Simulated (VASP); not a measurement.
# Find the fault: InAs, elastic tensor from stress against strain

InAs, F-43m (no. 216), 2 atoms in the cell. PBEsol, elastic tensor from stress against strain; PAW potentials In_d, As (PBE set).

The run ends normally, but its results are wrong: lowest eigenvalue of the elastic tensor -4.77 in place of 29.39 GPa.

The input:

INCAR:
```
SYSTEM = InAs
  PREC = Accurate
  ENCUT = 360
  EDIFF = 1E-7
  ISMEAR = 0
  SIGMA = 0.02
  LREAL = .FALSE.
  LASPH = .TRUE.
  ALGO = Normal
  NELM = 120
  LWAVE = .FALSE.
  LCHARG = .FALSE.
  GGA = PS
  ISIF = 3
  KPAR = 4
  IBRION = 2
  NSW = 30
  EDIFFG = -0.002
```

KPOINTS:
```
Automatic mesh
0
Gamma
  8 8 8
  0 0 0
```

POSCAR.step1:
```
AsIn
 1.0000000000000000
     0.0000000000000000    3.0456918074519579    3.0456918074519579
     3.0304633484146981    0.0000000000000000    3.0456918074519579
     3.0304633484146981    3.0456918074519579    0.0000000000000000
 In  As
   1   1
Direct
  0.0000000000000000  0.0000000000000000  0.0000000000000000
  0.7499999999999999  0.7500000000000002  0.7500000000000001
```

POSCAR.step2:
```
AsIn
 1.0000000000000000
     0.0000000000000000    3.0456918074519579    3.0456918074519579
     3.0609202664892172    0.0000000000000000    3.0456918074519579
     3.0609202664892172    3.0456918074519579    0.0000000000000000
 In  As
   1   1
Direct
  0.0000000000000000  0.0000000000000000 -0.0000000000000000
  0.7500000000000000  0.7500000000000002  0.7500000000000000
```

POSCAR.step3:
```
AsIn
 1.0000000000000000
     0.0000000000000000    3.0380775779333278    3.0380775779333278
     3.0456918074519579   -0.0076142295186299    3.0456918074519579
     3.0456918074519579    3.0456918074519579   -0.0076142295186299
 In  As
   1   1
Direct
  0.0000000000000000  0.0000000000000000  0.0000000000000000
  0.7499999999999999  0.7500000000000001  0.7500000000000002
```

POSCAR.step4:
```
AsIn
 1.0000000000000000
     0.0000000000000000    3.0533060369705880    3.0533060369705880
     3.0456918074519579    0.0076142295186299    3.0456918074519579
     3.0456918074519579    3.0456918074519579    0.0076142295186299
 In  As
   1   1
Direct
  0.0000000000000000  0.0000000000000000 -0.0000000000000000
  0.7499999999999998  0.7499999999999999  0.7500000000000001
```

Commands (each step's output is kept before the next begins):
```
cat potpaw_PBE.64/In_d/POTCAR potpaw_PBE.64/As/POTCAR > POTCAR
cp POSCAR.step1 POSCAR
mpirun -np 4 vasp_std > vasp.out
rm WAVECAR CHG
cp POSCAR.step2 POSCAR
mpirun -np 4 vasp_std > vasp.out
rm WAVECAR CHG
cp POSCAR.step3 POSCAR
mpirun -np 4 vasp_std > vasp.out
rm WAVECAR CHG
cp POSCAR.step4 POSCAR
mpirun -np 4 vasp_std > vasp.out
```

## Answer

Cause: cell left free, so the strain relaxes away. ISIF = 3 relaxes the cell, and with it the strain whose stress is wanted.

Changes that mend it:
```
(all steps)
- ISIF = 3
+ ISIF = 2
```

The working inputs serve as the yardstick here. Their own meshes and cutoffs needn't be converged.

Timing: 3 timed runs behind this (inputs of 2 atoms) took 50 s to 41 min of wall time each, on 4 MPI ranks of Intel Xeon Platinum 8488C (Sapphire Rapids). Of these: PBEsol relaxation, 41 min. The hosts were shared, so the times are rough.
